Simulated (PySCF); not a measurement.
The system is AlAs.

```
As Al
1.0
     0.00000    2.83040    2.83040
     2.83040    0.00000    2.83040
     2.83040    2.83040    0.00000
As Al
1 1
Direct
  0.75000 0.75000 0.75000
  0.00000 0.00000 0.00000
```

Base run:

```yaml
Program: PySCF 2.14.0
Functional: PBE
Potentials_or_basis: DZVP-MOLOPT-SR/GTH-PBE (potentials made for PBE)
k_mesh: 8 × 8 × 8
Occupations: fermi-dirac, width 0.05 eV
Spin: no spin polarisation
```

Its results: band gap on the k mesh 1.61 eV, indirect (least direct gap 2.13 eV).

Q: The run is repeated on the same cell with these changes: functional from PBE to PBEsol. What comes out?

A: Band gap on the k mesh 1.45 eV, indirect (least direct gap 2.04 eV).

Caveats: the basis of atomic orbitals isn't converged, which shifts pressures, moduli and gaps.

A k mesh can miss the band edges.

Timing: of two timed runs behind this (inputs of 2 atoms), the shorter needed 3.8 min of wall time and the longer 4.1 min, on 2 threads of Intel Xeon at 2.5 GHz (Skylake/Cascade Lake). The hosts were shared with other jobs, which can slow a run.
